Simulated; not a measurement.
# LaRuSi (LaSiRu-type): how the settings move a single-point run

Aim: see which settings change the result for LaRuSi (LaSiRu-type), by how much, and at what cost.

Computed with an electronic-structure code (reference: DFT r2SCAN, scalar-relativistic, plane waves, PAW, unless a step's input says otherwise).

1 further run of the same task is left out (set aside as unsound or not needed).

**1. Starting point**

Symmetry: P4/nmm, No. 129, tetragonal system. Conventional cell: a = 4.245 Å, b = 4.245 Å, c = 7.189 Å, α = 90.00°, β = 90.00°, γ = 90.00°. La (site symmetry 4mm) is surrounded by 4 Ru at 3.10 Å and 5 Si at 3.19 to 3.42 Å. Si (site symmetry 4mm) is surrounded by 4 Ru at 2.42 Å and 5 La at 3.19 to 3.42 Å. Around Ru (site symmetry -4m2) lie 4 Si at 2.42 Å.

As a file:

```cif
data_structure
_symmetry_space_group_name_H-M 'P4/nmm:1'
_symmetry_Int_Tables_number 129
_cell_length_a 4.2451
_cell_length_b 4.2451
_cell_length_c 7.1894
_cell_angle_alpha 90.000
_cell_angle_beta 90.000
_cell_angle_gamma 90.000
_cell_volume 129.56
loop_
_atom_site_label
_atom_site_type_symbol
_atom_site_symmetry_multiplicity
_atom_site_Wyckoff_symbol
_atom_site_fract_x
_atom_site_fract_y
_atom_site_fract_z
_atom_site_occupancy
La1 La 2 c 0.50000 0.00000 0.68615 1
Si1 Si 2 c 0.50000 0.00000 0.16238 1
Ru1 Ru 2 a 0.00000 0.00000 0.00000 1
```

**2. The reference run**

input.yaml

```yaml
crystal:
  lattice:
    - [4.245144573, 0.0, 0.0]
    - [0.0, 4.245144573, 0.0]
    - [0.0, 0.0, 7.1893583325]
  atoms:
    - { symbol: La, position: [0.5, 0.0, 0.6861505987] }
    - { symbol: La, position: [0.0, 0.5, 0.3138494013] }
    - { symbol: Si, position: [0.5, 0.0, 0.1623831113] }
    - { symbol: Si, position: [0.0, 0.5, 0.8376168887] }
    - { symbol: Ru, position: [0.0, 0.0, 0.0] }
    - { symbol: Ru, position: [0.5, 0.5, 0.0] }
basis:
  ecutwfc: 500
  ecutrho_ratio: 4
kpoints:
  mp_grid: { grid: [8, 8, 4] }
  band_path:
    path:
      - [[0.0, 0.0, 0.0], [0.0, 0.5, 0.0], [0.5, 0.5, 0.0], [0.0, 0.0, 0.0], [0.0, 0.0, 0.5], [0.0, 0.5, 0.5], [0.5, 0.5, 0.5], [0.0, 0.0, 0.5]]
      - [[0.0, 0.5, 0.0], [0.0, 0.5, 0.5]]
      - [[0.5, 0.5, 0.0], [0.5, 0.5, 0.5]]
    npoints: 14
hamiltonian:
  xc: r2scan
scf:
  occupations: { method: gaussian, width: 0.05 }
  n_extra_bands: 26
output:
  forces: true
  stress: true
  eigenvalues: true
  populations: true
  hubbard: { sites: [{ species: La, l: f }] }
  dos: { projected: true, de: 0.02, nscf_kmesh: { grid: [12, 12, 6] } }
  bader: true
  write_density: true
  write_potential: true
  elf: true
  volumetric_format: npy
```

The run is started by

```console
dft run input.yaml --threads 4 --pin off --max-ram 8192MiB --backend cpu --events-out ev --progress --plain --runs-dir out
```

**3. Changing settings: pseudopotentials.kind nc, pseudopotentials.accuracy standard, occupations.width 0.2**

input.yaml

```yaml
crystal:
  lattice:
    - [4.245144573, 0.0, 0.0]
    - [0.0, 4.245144573, 0.0]
    - [0.0, 0.0, 7.1893583325]
  atoms:
    - { symbol: La, position: [0.5, 0.0, 0.6861505987] }
    - { symbol: La, position: [0.0, 0.5, 0.3138494013] }
    - { symbol: Si, position: [0.5, 0.0, 0.1623831113] }
    - { symbol: Si, position: [0.0, 0.5, 0.8376168887] }
    - { symbol: Ru, position: [0.0, 0.0, 0.0] }
    - { symbol: Ru, position: [0.5, 0.5, 0.0] }
basis:
  ecutwfc: 500
  ecutrho_ratio: 4
kpoints:
  mp_grid: { grid: [8, 8, 4] }
hamiltonian:
  xc: r2scan
  pseudopotentials: { kind: nc, accuracy: standard }
scf:
  occupations: { method: gaussian, width: 0.2 }
output:
  forces: true
  stress: true
```

**4. Variant: occupations.method cold, occupations.width 0.1, n_extra_bands 1, accuracy high**

input.yaml

```yaml
crystal:
  lattice:
    - [4.245144573, 0.0, 0.0]
    - [0.0, 4.245144573, 0.0]
    - [0.0, 0.0, 7.1893583325]
  atoms:
    - { symbol: La, position: [0.5, 0.0, 0.6861505987] }
    - { symbol: La, position: [0.0, 0.5, 0.3138494013] }
    - { symbol: Si, position: [0.5, 0.0, 0.1623831113] }
    - { symbol: Si, position: [0.0, 0.5, 0.8376168887] }
    - { symbol: Ru, position: [0.0, 0.0, 0.0] }
    - { symbol: Ru, position: [0.5, 0.5, 0.0] }
basis:
  ecutwfc: 500
  ecutrho_ratio: 4
kpoints:
  mp_grid: { grid: [8, 8, 4] }
hamiltonian:
  xc: r2scan
scf:
  occupations: { method: cold, width: 0.1 }
  n_extra_bands: 1
output:
  forces: true
  stress: true
accuracy: high
```

**5. Variant: occupations.method tetrahedron, n_extra_bands 1, width left out**

input.yaml

```yaml
crystal:
  lattice:
    - [4.245144573, 0.0, 0.0]
    - [0.0, 4.245144573, 0.0]
    - [0.0, 0.0, 7.1893583325]
  atoms:
    - { symbol: La, position: [0.5, 0.0, 0.6861505987] }
    - { symbol: La, position: [0.0, 0.5, 0.3138494013] }
    - { symbol: Si, position: [0.5, 0.0, 0.1623831113] }
    - { symbol: Si, position: [0.0, 0.5, 0.8376168887] }
    - { symbol: Ru, position: [0.0, 0.0, 0.0] }
    - { symbol: Ru, position: [0.5, 0.5, 0.0] }
basis:
  ecutwfc: 500
  ecutrho_ratio: 4
kpoints:
  mp_grid: { grid: [8, 8, 4] }
hamiltonian:
  xc: r2scan
scf:
  occupations: { method: tetrahedron }
  n_extra_bands: 1
output:
  forces: true
  stress: true
  write_density: true
  write_potential: true
  elf: true
  volumetric_format: npy
```

**6. Changed: n_extra_bands 2**

input.yaml

```yaml
crystal:
  lattice:
    - [4.245144573, 0.0, 0.0]
    - [0.0, 4.245144573, 0.0]
    - [0.0, 0.0, 7.1893583325]
  atoms:
    - { symbol: La, position: [0.5, 0.0, 0.6861505987] }
    - { symbol: La, position: [0.0, 0.5, 0.3138494013] }
    - { symbol: Si, position: [0.5, 0.0, 0.1623831113] }
    - { symbol: Si, position: [0.0, 0.5, 0.8376168887] }
    - { symbol: Ru, position: [0.0, 0.0, 0.0] }
    - { symbol: Ru, position: [0.5, 0.5, 0.0] }
basis:
  ecutwfc: 500
  ecutrho_ratio: 4
kpoints:
  mp_grid: { grid: [8, 8, 4] }
hamiltonian:
  xc: r2scan
scf:
  occupations: { method: gaussian, width: 0.05 }
  n_extra_bands: 2
output:
  forces: true
  stress: true
```

What does the calculation give? Wanted: for each run, ending; energy change; pressure; gap; force.

The runs gave:

| run | ending | energy change | pressure (GPa) | gap (eV) | force (eV/Å) | cycles | time |
| --- | --- | --- | --- | --- | --- | --- | --- |
| reference | converged | 0 | 0.0 | 0.00 | 0.00 | 9 | 46 s |
| 1: pseudopotentials.kind nc, pseudopotentials.accuracy standard, occupations.width 0.2 | converged | not comparable | 0.8 | 0.00 | 0.14 | 12 | 9.4 s |
| 2: occupations.method cold, occupations.width 0.1, n_extra_bands 1, accuracy high | converged | -0.1 meV/atom (σ→0) | 0.0 | 0.00 | 0.00 | 12 | 10 s |
| 3: occupations.method tetrahedron, n_extra_bands 1, width left out | converged | +1.0 meV/atom (σ→0) | 0.1 | 0.00 | 0.01 | 9 | 9.4 s |
| 4: n_extra_bands 2 | converged | 0.0 meV/atom | 0.0 | 0.00 | 0.00 | 9 | 7.5 s |

Times don't compare one to one where runs were asked for different outputs or read a saved state (see the inputs); cycles may leave out searches for a lower state.

Residual by cycle in the longest SCF loop of each run; runs are numbered as in the table. The quantity is the density residual dr2, in eV.

| cycle | reference | run 1 | run 2 | run 3 | run 4 |
| --- | --- | --- | --- | --- | --- |
| 1 | 0.261 | 232 | 0.262 | 0.267 | 0.253 |
| 2 | 0.0601 | 27.6 | 0.0527 | 0.054 | 0.0333 |
| 3 | 0.016 | 0.516 | 0.0161 | 0.0172 | 0.0162 |
| 4 | 0.00213 | 0.0675 | 8.3e-4 | 8.1e-4 | 1.0e-3 |
| 5 | 2.1e-4 | 0.00777 | 8.0e-4 | 9.0e-4 | 5.0e-4 |
| 6 | 3.6e-5 | 0.00257 | 3.4e-5 | 2.3e-5 | 2.1e-4 |
| 7 | 3.0e-6 | 0.00136 | 4.4e-6 | 3.5e-6 | 1.7e-5 |
| 8 | 2.9e-7 | 5.5e-4 | 8.1e-7 | 4.9e-7 | 2.5e-7 |
| 9 | 2.7e-8 | 1.9e-4 | 1.0e-8 | 1.2e-8 | 3.4e-8 |
| 10 | - | 9.8e-7 | 1.7e-9 | - | - |
| 11 | - | 4.4e-8 | 2.8e-10 | - | - |
| 12 | - | 3.0e-9 | 1.5e-11 | - | - |

**Reading.** Run 1 ran under the cutoff that the potentials recommend, as the log warns, so basis error is mixed into its values, and swamps them where the cutoff is far short. The reference leaves spin out although Ru can carry a moment, so its state need not be the lowest.

Run times: 5 timed runs behind this (inputs of 6 atoms) needed 7.5 to 46 s of wall time each (median 9.4 s), on 4 threads of Arm Neoverse V2. For example: r2SCAN single point, 46 s. The hosts were shared, so the times are rough. The program was a development build.
